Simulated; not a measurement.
# HoCuSe2 (P3m1): reference runs

Reference runs on HoCuSe2: the cell as given and a disturbed copy.

All numbers are computed with an electronic-structure code; they aren't measurements. Logs are shortened: lines on timing, memory, paths and dates and some standing lists are left out, and cuts for length are marked.

## Step 1: Starting point

The structure is trigonal, space group P3m1 (No. 156). The conventional cell has a = 4.063 Å, b = 4.063 Å, c = 6.389 Å, α = 90.00°, β = 90.00°, γ = 120.00°. Around Ho (site symmetry 3m) lie 6 Se at 2.79 to 2.92 Å. Around Se (site symmetry 3m) lie 3 Cu at 2.45 Å. Around Se (site symmetry 3m) lie 1 Cu at 2.43 Å and 3 Ho at 2.79 Å. Cu (site symmetry 3m) has 4 Se at 2.43 to 2.45 Å as nearest neighbours.

The cell comes from a database or a generator and needn't be the stable form of this composition.

## Step 2: Single point, PBE, collinear spin, ferromagnetic start

Input file input.yaml:

```yaml
crystal:
  lattice:
    - [4.0631284093, 0.0, 0.0]
    - [-2.0315642046, 3.5187724213, 0.0]
    - [0.0, 0.0, 6.38946321]
  atoms:
    - { symbol: Ho, position: [0.0, 0.0, 0.9879935], spin: 4.0 }
    - { symbol: Se, position: [0.6666666667, 0.3333333333, 0.25930579] }
    - { symbol: Se, position: [0.3333333333, 0.6666666667, 0.75243489] }
    - { symbol: Cu, position: [0.3333333333, 0.6666666667, 0.37226582], spin: 0.6 }
hamiltonian:
  xc: pbe
  pseudopotentials: { kind: paw }
magnetization:
  spin_polarized: true
kpoints:
  mp_grid: { grid: [8, 8, 4] }
scf:
  occupations: { method: fermi_dirac, width: 0.05 }
output:
  forces: true
  stress: true
  eigenvalues: true
  write_density: true
  write_potential: true
  elf: true
  volumetric_format: npy
```

Potentials or basis: built-in PAW.

Started as:

```
> dft run input.yaml --threads 2 --pin off --max-ram 5120MiB --backend cpu --events-out ev --progress --plain --runs-dir out
```

Output:

```text
Warning: RAYON_NUM_THREADS=2 ignored (pool sized by the plan → 2); use --threads N
Engine: dft, aarch64-unknown-linux-gnu
Pseudopotentials: kind: paw
Pseudopotential: Ho, paw, valence charge 21, recommended cutoff 420 eV (normal), Ho.paw
Pseudopotential: Se, paw, valence charge 16, recommended cutoff 420 eV (normal), Se.paw
Pseudopotential: Cu, paw, valence charge 19, recommended cutoff 420 eV (normal), Cu.paw
Functional definition: PBE
  parameter kappa = 0.804
  parameter beta = 0.06672455060314922
  exchange = pbe_x(kappa = kappa, mu = beta*pi^2/3)
  correlation = pbe_c(beta = beta)
Crystal: 4 atoms, lattice volume = 91.352 Å³
Basis set: ecut = 420 eV, 1785 PW (Γ), exchange–correlation on 60×60×90 points (8 copies of the dense FFT grid, shifted against one another)
Bands: 46, of which v1, the nominal top of the filled ones, is band 36 counted from 1 (35 counted from 0)
Symmetry: 6 space group operations
Space group: P3m1 (ITA 156), of the structure as read, at distance tolerance 4.5e-5 Å
Magnetic group: BNS 156.49 (UNI 1279), of the structure as read, at distance tolerance 4.5e-5 Å
k-points: 35 of 256 (time reversal used)
Non-local potential: Ho, projectors of the file, l = 0: 3, l = 1: 2, l = 2: 2, l = 3: 3
Non-local potential: Se, projectors of the file, l = 0: 2, l = 1: 2, l = 2: 3, l = 3: 1
Non-local potential: Cu, projectors of the file, l = 0: 3, l = 1: 2, l = 2: 3, l = 3: 1
PAW form: soft (Blöchl's): semilocal exchange-correlation on the pseudo side does not see the compensation charge
PAW one-centre angular grid: Ho, 590 points (default); XC on 64 Gauss nodes
PAW one-centre angular grid: Se, 590 points (default); XC on 64 Gauss nodes
PAW one-centre angular grid: Cu, 590 points (default); XC on 64 Gauss nodes
Initial density: superposition of atomic densities (chi_scale 0.1, normalization cell, long waves kept (reshape's long-wave potential 0.07 eV rms))
Starting moments: Σ|m| = 4.6 μB on 2 of 4 sites
Initial wavefunctions: pseudopotential atomic-orbital guess
Functional: x = pbe(κ = 0.804, μ = 0.2195149727645171), c = pbe(β = 0.06672455060314922)
SCF iter   1: F=—  HF=-28920.982070 eV  |F-HF|=—  |Δ(HF+E_count)|=         —  Δρ=2.02e-1 (↑1.73e-1 ↓2.02e-1)  dr2=1.91e2  dr2_m=2.99e-1  M=3.934 μB ∫|m|=4.043 μB  β_m=0.30  ethr=3.10e-3  ⟨swp⟩=5.8  Hψ=12425  notcnv=0
Mixer restart at iter 1: flushing history
preconditioner: auto → Kerker (q_TF=auto, 2.622 Å⁻¹)  [metal: Δε(μ)=0.021 eV  Ē_g=8.635 eV  σ=0.050 eV  W_gap=0.10  n_scr=22 (ndim 8)  ℏωp=23.3 eV  f_vac=0.062  D(μ)=7.54/eV (n_scr^D=96)]
spin=Collinear: Kerker preconditioning applied to the charge; magnetization (m = ρ↑ − ρ↓) channel mixes plain (no charge-response kernel on spin).
[... 69 lines left out ...]
an SCF along what the orbitals of the run's state read of its open shells (or to have them read: on a GPU, or by another smearing), with 3 of the crystal's symmetry operations given up (46 k-points in place of 35), reached no lower state that the run goes on to. This is no proof of a minimum
SCF converged after 2 iterations
Stability not told: the SCF's own minimisation came to no verdict on its close; the lowest value that the minimisation read is 1.7e-2 (residual 2.3e-4): no lower mode is shown, and none is ruled out
Magnetization: 3.8674 μB (37.9337 up, 34.0663 down)
Absolute magnetization: 3.8695 μB (∫|ρ↑−ρ↓|, with the PAW one-centre terms)
Spin contamination: 0.0364 ħ² per cell (⟨S²⟩ above its minimum at these occupations)
Per-site moments (μB) at R_I (Å): [(3.7203813095079705, 1.149707085134413), (0.01828320495232722, 1.0124276949807314), (0.022237804591336542, 1.0019939681172771), (0.028901398202798485, 1.0019939681172771)]
Free energy (F): -28887.257000 eV
Harris-Foulkes:  -28887.257000 eV  (|F-HF|=7.96e-8)
Internal energy: -28887.239547 eV  (E = F + TS)
E sigma→0 (E₀):  -28887.248273 eV
Entropy (-TS):   -0.017453 eV (-4.363 meV/atom)
Fermi energy:    10.426538 eV
--- Per-component energies (eV) ---
  E_band       = -1191.282098
  E_kinetic    = 912.230979
  E_local      = -14122.626784  (includes V_loc(G=0)·N_el)
  E_nonlocal   = -174.363494
  E_hartree    = 6480.261679
  E_xc         = -494.650264
  E_vxc        = -537.932602  (∫ρ·V_xc dr)
  E_paw        = -12490.869422  (= ΣΔE_a)
  E_vpaw       = -229.106332  (= ΣTr[D̂ρ^β])
  E_aug_tail   = -0.000840  (compensation charges beyond the density's cutoff)
  E_ewald      = -8997.221402
  E_smearing   = -0.017453  (= −TS)
  E_closure    = -0.000000  (closes the sum)
  Σ components = -28887.257000   (vs F -28887.257000, Δ=0.00e0)
--- Forces (eV/Å), atoms counted from 1 ---
  atom   1  Ho    -0.00000000     0.00000000    -0.00608842
  atom   2  Se     0.00000000    -0.00000000     0.12741845
  atom   3  Se    -0.00000000     0.00000000    -0.23042746
  atom   4  Cu     0.00000000     0.00000000     0.10902156
  max |Σ_I F_I| component: 7.59e-5 eV/Å
--- Stress (GPa, compression-positive) ---
        1.993288       0.000007       0.000000
       -0.000007       1.993288       0.000000
        0.000000       0.000000       1.685190
  P = ⅓ Tr σ = 1.8906 GPa (18.906 kbar)
--- Band table (eV; the first three rows and the last of 92) ---
  k-point 0 ↑: bands = ["-101.4710", "-58.8676", "-58.8676", "-58.8626", "-37.8375", "-37.1875", "-37.1875", "-37.1446", "-37.1446", "-37.1287", "-36.2029", "-36.1900", "-36.1900", "-36.1517", "-36.1517", "-12.7926", "-12.6774", "-12.6774", "-3.1693", "-1.6392", "5.4799", "6.4879", "6.4879", "6.7002", "6.8009", "6.8842", "6.8842", "7.7055", "7.7055", "7.7149", "7.7477", "8.1840", "8.1840", "8.8746", "8.8746", "10.6165", "10.7040", "10.7040", "11.9773", "13.2960", "13.2960", "13.3044", "14.6970", "14.8250", "14.8250", "17.7328"]
  k-point 1 ↑: bands = ["-101.4710", "-58.8676", "-58.8676", "-58.8626", "-37.8375", "-37.1875", "-37.1875", "-37.1446", "-37.1446", "-37.1287", "-36.2029", "-36.1900", "-36.1900", "-36.1517", "-36.1517", "-12.7932", "-12.6774", "-12.6774", "-3.1013", "-1.7476", "5.7577", "6.4862", "6.4874", "6.6512", "6.8051", "6.8796", "6.8800", "7.6756", "7.6969", "7.7101", "7.7338", "8.1555", "8.1705", "9.0128", "9.0150", "9.8691", "10.4754", "10.4769", "12.2490", "13.2243", "13.2249", "13.9336", "15.1023", "15.2915", "15.2928", "17.7468"]
  k-point 2 ↑: bands = ["-101.4710", "-58.8676", "-58.8676", "-58.8626", "-37.8375", "-37.1875", "-37.1875", "-37.1446", "-37.1446", "-37.1287", "-36.2029", "-36.1900", "-36.1900", "-36.1518", "-36.1518", "-12.7937", "-12.6774", "-12.6774", "-3.0220", "-1.8661", "6.2040", "6.4736", "6.4857", "6.4857", "6.8099", "6.8756", "6.8756", "7.5878", "7.7018", "7.7018", "7.7306", "8.1443", "8.1443", "9.1925", "9.1925", "9.3564", "10.2171", "10.2171", "12.3118", "13.1659", "13.1659", "14.4947", "15.9175", "15.9175", "16.0374", "17.1219"]
  k-point 45 ↓: bands = ["-101.4366", "-58.8375", "-58.8374", "-58.8226", "-37.1850", "-37.1846", "-37.1410", "-37.1405", "-37.1238", "-36.2448", "-36.1990", "-36.1861", "-36.1675", "-36.1468", "-36.1340", "-11.6973", "-11.6327", "-11.5996", "-2.4378", "-1.4136", "5.2761", "6.1097", "6.9876", "7.3276", "7.7991", "8.0426", "8.2227", "8.6418", "8.8977", "9.0375", "9.2433", "9.5319", "9.5735", "9.6223", "10.5594", "10.5709", "10.6432", "11.0095", "13.5375", "14.3904", "14.7332", "15.2890", "16.1964", "16.7654", "17.4826", "18.1431"]
```

v_z.tsv:

```text
# z_ang	v_es[eV]	v_tot_up[eV]	v_tot_dn[eV]
# format = dft-planar-average/11
# xc	pbe
# density_cutoff_ev	1680
# datasets	Ho=:simpson_from_first_knot:soft	Se=:simpson_from_first_knot:soft	Cu=:simpson_from_first_knot:soft
# lattice	4.063128409	-0.000000000	0.000000000
# lattice	-2.031564205	3.518772421	0.000000000
# lattice	0.000000000	0.000000000	6.389463210
# sites	4
# site	67	-0.000000000	-0.000000000	6.312748120
# site	34	2.031564205	1.172924140	1.656824805
# site	34	0.000000000	2.345848281	4.807655048
# site	29	0.000000000	2.345848281	2.378578761
0.000000	1.193564e0	-9.792628e0	-9.758454e0
0.141988	1.738046e0	-9.109421e0	-9.012461e0
0.283976	2.745105e0	-7.910886e0	-7.745756e0
0.425964	4.076923e0	-6.333110e0	-6.159487e0
0.567952	5.514368e0	-4.620255e0	-4.503249e0
0.709940	6.634634e0	-3.293619e0	-3.240330e0
[... 37 lines left out ...]
6.105487	1.630476e0	-9.470734e0	-9.377913e0
6.247475	1.160208e0	-9.915031e0	-9.882628e0
```

Wall time 3.8 min (2 threads of Arm Neoverse V2, shared host); peak memory 1.1 GiB.

Results:

| Property | Result |
| --- | --- |
| Free energy | -28887.2570 eV |
| Pressure | 1.9 GPa |
| Band gap on the k mesh | none (metal or under the smearing width) |
| Net moment | 3.87 μB per cell |
| Absolute moment | 3.87 μB per cell |
| Site moments | Ho +3.72; Se +0.02; Cu +0.03 μB |

Stress tensor (GPa, compression positive):
```
1.99 0.00 0.00
0.00 1.99 0.00
0.00 0.00 1.69
```

Caveat: the magnetic or orbital state may not be the lowest; spin-orbit coupling is left out, which moves the levels of the heavy elements; a cell with one magnetic atom can't hold antiferromagnetic order, which such compounds often take; without U or exact exchange the f levels are misplaced, which can close gaps and shift moments and volumes.

## Step 3: Single point, PBE, collinear spin, ferromagnetic start (atoms moved at random, drawn with an rms of 0.05 Å)

Input file input.yaml:

```yaml
crystal:
  lattice:
    - [4.0631284093, 0.0, 0.0]
    - [-2.0315642046, 3.5187724213, 0.0]
    - [0.0, 0.0, 6.38946321]
  atoms:
    - { symbol: Ho, position: [-0.000971, 0.008274, 0.994773], spin: 4.0 }
    - { symbol: Se, position: [0.669259, 0.334969, 0.259872] }
    - { symbol: Se, position: [0.319895, 0.651695, 0.756786] }
    - { symbol: Cu, position: [0.31728, 0.667991, 0.372682], spin: 0.6 }
hamiltonian:
  xc: pbe
  pseudopotentials: { kind: paw }
magnetization:
  spin_polarized: true
kpoints:
  mp_grid: { grid: [8, 8, 4] }
scf:
  occupations: { method: fermi_dirac, width: 0.05 }
output:
  forces: true
  stress: true
  eigenvalues: true
```

Potentials or basis: built-in PAW.

Started as:

```
> dft run input.yaml --threads 2 --pin off --max-ram 5120MiB --backend cpu --events-out ev --progress --plain --runs-dir out
```

Run time: 7.2 min. Hardware: 2 threads of Arm Neoverse V2, shared host; peak memory 2.7 GiB.

It converged, with:

| Item | Value |
| --- | --- |
| Free energy | -28887.2215 eV |
| Pressure | 2.0 GPa |
| Band gap on the k mesh | none (metal or under the smearing width) |
| Net moment | 3.88 μB per cell |
| Absolute moment | 3.88 μB per cell |
| Site moments | Ho +3.72; Se +0.02; Cu +0.03 μB |

Stress tensor (GPa, compression positive):
```
 1.86  0.27  0.00
 0.27  2.66 -0.67
 0.00 -0.67  1.62
```

Levels at points of the mesh, in eV from the Fermi level:
Spin up:
```csv
k point,band 35,band 36,band 37,band 38,band 39,band 40,band 41,band 42
"(0.00, 0.00, 0.00)",-1.50,0.16,0.24,0.27,1.55,2.82,2.89,2.92
"(0.00, 0.00, -0.50)",-1.17,-1.08,-0.27,-0.18,1.90,2.69,2.79,4.05
"(0.00, -0.50, 0.00)",-1.90,-1.52,-1.42,-1.09,1.65,4.19,4.65,4.77
"(0.00, -0.50, -0.50)",-1.86,-1.82,-0.59,-0.46,1.60,3.38,4.22,4.65
"(-0.50, 0.00, 0.00)",-1.88,-1.57,-1.44,-1.17,1.68,4.34,4.76,4.85
"(-0.50, 0.00, -0.50)",-1.92,-1.78,-0.66,-0.47,1.64,3.36,4.15,4.68
"(-0.50, -0.50, 0.00)",-1.90,-1.53,-1.41,-1.11,1.65,4.24,4.74,4.83
"(-0.50, -0.50, -0.50)",-1.88,-1.78,-0.58,-0.37,1.58,3.28,4.24,4.68
```
Spin down:
```
              k point  band 30  band 31  band 32  band 33  band 34  band 35  band 36  band 37  band 38  band 39
   (0.00, 0.00, 0.00)    -0.91    -0.88    -0.46    -0.30    -0.28     0.52     0.79     0.80     0.84     1.64
  (0.00, 0.00, -0.50)    -0.90    -0.89    -0.88    -0.49    -0.48     0.29     0.52     0.53     0.58     2.04
  (0.00, -0.50, 0.00)    -1.51    -1.10    -0.92    -0.87    -0.73     0.13     0.20     0.26     0.58     1.82
 (0.00, -0.50, -0.50)    -1.12    -1.03    -0.93    -0.56    -0.37     0.13     0.25     0.37     0.58     1.81
  (-0.50, 0.00, 0.00)    -1.54    -1.15    -0.93    -0.90    -0.73     0.15     0.21     0.25     0.58     1.86
 (-0.50, 0.00, -0.50)    -1.12    -1.04    -0.92    -0.66    -0.38     0.14     0.27     0.37     0.57     1.85
 (-0.50, -0.50, 0.00)    -1.50    -1.08    -0.92    -0.88    -0.76     0.14     0.20     0.25     0.57     1.82
(-0.50, -0.50, -0.50)    -1.10    -1.02    -0.92    -0.56    -0.37     0.14     0.27     0.40     0.57     1.79
```

Caveat: the magnetic or orbital state may not be the lowest; spin-orbit coupling is left out, which moves the levels of the heavy elements; a cell with one magnetic atom can't hold antiferromagnetic order, which such compounds often take; without U or exact exchange the f levels are misplaced, which can close gaps and shift moments and volumes. The state reached can hang on the start; a lower one may exist.
